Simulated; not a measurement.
**Zr under changes of volume**

One of the cells (23.719 Å³/atom); the others are scaled copies at fixed shape and fractional positions:

```
Zr
1.0
    -1.81000    1.81000    1.81000
     1.81000   -1.81000    1.81000
     1.81000    1.81000   -1.81000
Zr
1
Direct
  0.00000 0.00000 0.00000
```

This isn't the form of Zr at room conditions, which is hcp.

| Quantity | Value |
| --- | --- |
| Program | unnamed code |
| Functional | HSE06 |
| Potentials or basis | built-in PAW |
| Cutoff | 420 eV (not typed: the program's choice for these potentials) |
| k mesh | 6 × 6 × 6 |
| Occupations | fermi-dirac, width 0.05 eV |
| Spin | no spin polarisation |

```csv
volume (Å³/atom),energy over the lowest point (meV/atom),pressure (GPa)
22.296,?,?
22.770,0.00,-0.1
23.245,2.92,-1.7
23.719,10.76,-3.2
24.193,23.60,-4.6
24.668,40.57,-5.8
25.142,60.61,-6.8
```

Task: What does the run at 22.296 Å³/atom give?

Result: Energy over the lowest point 1.14 meV/atom; pressure 1.5 GPa.

Worked out: A Birch-Murnaghan fit of order 3 (a polynomial in V^(-2/3)) to the other rows has its minimum at 22.79 Å³/atom with B0 = V·E''(V) = 100 GPa and B' = 6.0. It gives 3.55 meV/atom at 22.296 Å³/atom, against the run's 1.14, and -dE/dV = 2.3 GPa, against 1.5.

Energies are extrapolated to zero smearing.

Caveats: all runs use coarse meshes; the PAW data sets come from PBE, with cores solved anew for the run's functional, which leaves a small shift of forces and pressure; the thresholds are loose for stress.

Run times: 7 timed runs behind this (HSE06 single point) took 7 to 32 s of wall time each (median 9.2 s), on one NVIDIA H100 GPU, with 2 threads of AMD EPYC 7R13 (Zen 3). The hosts were shared with other jobs. The program was a development build.
